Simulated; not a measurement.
Ac:

```
CELL_PARAMETERS angstrom
0.00000 2.65550 2.65550
2.65550 0.00000 2.65550
2.65550 2.65550 0.00000
ATOMIC_POSITIONS crystal
Ac 0.00000 0.00000 0.00000
```

Base run:

| Quantity | Value |
| --- | --- |
| Program | unnamed code |
| Functional | PBEsol |
| Potentials or basis | all-electron LAPW, scalar-relativistic |
| Cutoff | 115 eV (chosen from the basis error) |
| Basis error allowed | 0.001 eV/atom |
| k mesh | 9 × 9 × 9 |
| Occupations | fermi-dirac, width 0.05 eV |
| Spin | no spin polarisation |

Its results: pressure 3.8 GPa.

The run is repeated on the same cell with these changes: functional from PBEsol to r2SCAN. What comes out?

Pressure 6.3 GPa.

Timing: of two timed runs behind this, the shorter took 2.6 s of wall time and the longer 3.9 s, on 2 threads of Arm Neoverse V2. The hosts were shared with other jobs. The program was a development build.
